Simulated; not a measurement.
**MgPd (Pm-3m), one atom moved over a plane**

Theory: DFT PBEsol, scalar-relativistic, plane waves, PAW. The runs took a 420 eV cutoff, a Γ-centred 16×16×16 mesh and Gaussian smearing (0.15 eV). No spin polarisation. Energies are free energies at this smearing, counted from the undisturbed cell; pressure is positive in compression.

Zero of the scan (as given, not relaxed at this level; it stands at -1.7 GPa, and it needn't be the usual structure):

```yaml
crystal:
  lattice:
    - [3.16000, 0.00000, 0.00000]
    - [0.00000, 3.16000, 0.00000]
    - [0.00000, 0.00000, 3.16000]
  atoms:
    - { symbol: Mg, position: [0.00000, 0.00000, 0.00000] }
    - { symbol: Pd, position: [0.50000, 0.50000, 0.50000] }
```

Atom 1 (Mg) is moved by p along (0.707, 0.707, 0.000) and q along (0.000, 0.000, 1.000) (Å), all else fixed. Points are written (p, q).

Energy above the undisturbed cell in eV/cell (a dash: not computed):

```csv
p \ q,-0.200,-0.100,0.000,0.100,0.200
-0.200,0.18,0.11,0.09,0.11,0.18
-0.100,0.11,0.04,0.02,0.04,0.11
0.000,0.08,0.02,0.00,0.02,0.08
0.100,0.11,0.04,0.02,0.04,0.11
0.200,0.18,0.11,0.09,0.11,0.18
```

Pressure in GPa:

```csv
p \ q,-0.200,-0.100,0.000,0.100,0.200
-0.200,1.1,0.0,-0.3,0.0,1.1
-0.100,0.0,-1.0,-1.3,-1.0,0.0
0.000,-0.3,-1.3,-1.7,-1.3,-0.3
0.100,0.0,-1.0,-1.3,-1.0,0.0
0.200,1.1,0.0,-0.3,0.0,1.1
```

Run times: 9 of the runs behind this (PBEsol single point; inputs of 2 atoms) took 6.7 to 55 s of wall time each (median 47 s), on one thread of Arm Neoverse V1. Launch command: `dft run input.yaml --threads 1 --pin off --max-ram 2560MiB --backend cpu --events-out ev --progress --plain --runs-dir out`. The hosts were shared, so the times are rough. The program was a development build.
